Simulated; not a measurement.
A plane-wave DFT run (scalar-relativistic PAW potentials unless the input names others): input and command.

```yaml
crystal:
  lattice:
    - [15.3, 0.0, 0.0]
    - [0.0, 15.6, 0.0]
    - [0.0, 0.0, 3.0036218401]
  atoms:
    - { symbol: Ir, position: [0.5079882834, 0.5078456176, 0.0] }
    - { symbol: Ir, position: [0.3622685241, 0.3586240791, 0.5] }
    - { symbol: Ir, position: [0.3394221758, 0.6372821678, 0.5] }
    - { symbol: Ir, position: [0.638830493, 0.342489241, 0.5] }
    - { symbol: O, position: [0.3039899582, 0.3103371103, 0.0] }
    - { symbol: O, position: [0.289480134, 0.5771245179, 0.0] }
    - { symbol: O, position: [0.5785603361, 0.2921289911, 0.0] }
    - { symbol: O, position: [0.5797978492, 0.460756077, 0.5] }
    - { symbol: O, position: [0.4165243634, 0.4194008071, 0.0] }
    - { symbol: O, position: [0.3667715165, 0.7100469407, 0.0] }
    - { symbol: O, position: [0.7126785451, 0.3703948805, 0.0] }
    - { symbol: O, position: [0.4596858779, 0.5781061255, 0.5] }
basis:
  ecutwfc: 420
kpoints:
  mp_grid: { grid: [1, 1, 17] }
hamiltonian:
  xc: pbe
  pseudopotentials: { kind: nc }
scf:
  occupations: { method: gaussian, width: 0.05 }
  max_iter: 75
output:
  forces: true
  eigenvalues: true
  stress: true
magnetization:
  spin_polarized: true
  spin_orbit: true
```

```bash
dft run input.yaml --threads 4 --pin off --max-ram 11264MiB --backend cpu --events-out ev --progress --plain --runs-dir out
```

What will the program do with this input?

The program refuses it, because of spin-orbit coupling on scalar files and without noncollinear: true (magnetization: not typed → {"spin_polarized": true, "spin_orbit": true}; hamiltonian.pseudopotentials: not typed → {"kind": "nc"}). Without those keys it is accepted.

Abridged log:
```
Error: 2 input errors — fix all and re-run
  1. inconsistent input (magnetization.spin_orbit, magnetization.noncollinear): true requires noncollinear: true — spin–orbit coupling acts on 2-spinor wavefunctions; set both flags
  2. inconsistent input (magnetization.spin_orbit, hamiltonian.pseudopotentials.kind): true requires a fully-relativistic hamiltonian.pseudopotentials.kind (nc_fr or paw_fr), or kind: all_electron without datasets and paw, which then solves Dirac's equation on LAPW. paw_fr resolves this project's PAW files (source: dft) by j as it reads them
```